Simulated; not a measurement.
## SbICl₈: Quadrupolar parameters

The cell is an entry of the Crystallography Open Database (COD), ions relaxed with PBE at fixed cell.

```cif
data_SbICl8
_symmetry_space_group_name_H-M 'P4_1'
_symmetry_Int_Tables_number 76
_cell_length_a 6.9800
_cell_length_b 6.9800
_cell_length_c 24.2000
_cell_angle_alpha 90.000
_cell_angle_beta 90.000
_cell_angle_gamma 90.000
loop_
_atom_site_label
_atom_site_type_symbol
_atom_site_symmetry_multiplicity
_atom_site_Wyckoff_symbol
_atom_site_fract_x
_atom_site_fract_y
_atom_site_fract_z
Sb Sb 4 a 0.2325 0.9901 0.0009
I I 4 a 0.7560 0.8503 0.1224
Cl9 Cl 4 a 0.2643 0.7428 0.0670
Cl13 Cl 4 a 0.3920 0.2203 0.0568
Cl17 Cl 4 a 0.0907 0.5147 0.2022
Cl21 Cl 4 a 0.1996 0.0421 0.1912
Cl25 Cl 4 a 0.7758 0.5820 0.0626
Cl29 Cl 4 a 0.7257 0.1754 0.1864
Cl33 Cl 4 a 0.9242 0.0999 0.0452
Cl37 Cl 4 a 0.5771 0.6816 0.1897
```

One atom of each set is listed.

All values are calculated (DFT, PBE, plane waves and PAW, scalar-relativistic, 420 eV cutoff, Γ-centred 4×4×2 k-points, Fermi–Dirac smearing 0.02 eV), not measured.

C_Q = eQV_zz/h, which is 24.18 MHz for Q = 1 b and V_zz = 10²¹ V/m²; η = (V_xx − V_yy)/V_zz.

Sb-121: I = 5/2, Q = -543.0 mb; ¹²⁷I: I = 5/2, Q = -688.2 mb; 35Cl: I = 3/2, Q = -81.12 mb. Nuclear quadrupole moments: year-2017 set (Pyykkö).

| site | atoms | first shell | V_xx, V_yy, V_zz (10²¹ V/m²) | η | C_Q (MHz) |
| --- | --- | --- | --- | --- | --- |
| Sb | 4 | 6 Cl at 2.36–2.55 Å | 1.81, 4.87, -6.68 | 0.46 | 87.7 |
| I | 4 | 3 Cl at 2.37–2.76 Å; also 1 Cl at 2.81 Å | 78.7, 92.5, -171.2 | 0.08 | 2849 |
| Cl9 | 4 | 1 Sb at 2.36 Å | -13.05, -14.35, 27.4 | 0.05 | -53.8 |
| Cl13 | 4 | 1 Sb at 2.38 Å | -13.86, -15.03, 28.9 | 0.04 | -56.7 |
| Cl17 | 4 | 1 Sb at 2.36 Å | -13.18, -14.96, 28.1 | 0.06 | -55.2 |
| Cl21 | 4 | 1 Sb at 2.37 Å | -13.66, -15.36, 29.0 | 0.06 | -56.9 |
| Cl25 | 4 | 1 I at 2.37 Å | -14.82, -20.8, 35.6 | 0.17 | -69.8 |
| Cl29 | 4 | 1 Sb at 2.55 Å, 1 I at 2.76 Å, angle 114° | -0.85, -16.62, 17.47 | 0.90 | -34.3 |
| Cl33 | 4 | 1 Sb at 2.52 Å | -1.34, -17.51, 18.85 | 0.86 | -37.0 |
| Cl37 | 4 | 1 I at 2.37 Å | -15.52, -21.3, 36.8 | 0.16 | -72.1 |

At Cl9, Cl13, Cl17 and Cl21 V_zz points along its bond to Sb (within 2°) in each case. At Cl25 and Cl37 V_zz points along its bond to I (within 1°) in each case. At I V_zz stands upright on the plane through its three neighbours (within 2°).

Without spin–orbit coupling the gradients at and beside I can be off by some per cent, at some sites by more. With these PAW files V_zz is typically within 2 to 3 % of all-electron values, but misses above 10 % occur on Sb.

The relaxation (9 steps) took 17 min of wall time (17 min of CPU time) and 2.8 GiB at its peak, on 1 thread of Intel Xeon 6975P-C (Granite Rapids) (x86_64; 16 cores open to the job, memory cap 3.0 GiB, no GPU), a shared host with a load of 0.2 a core.
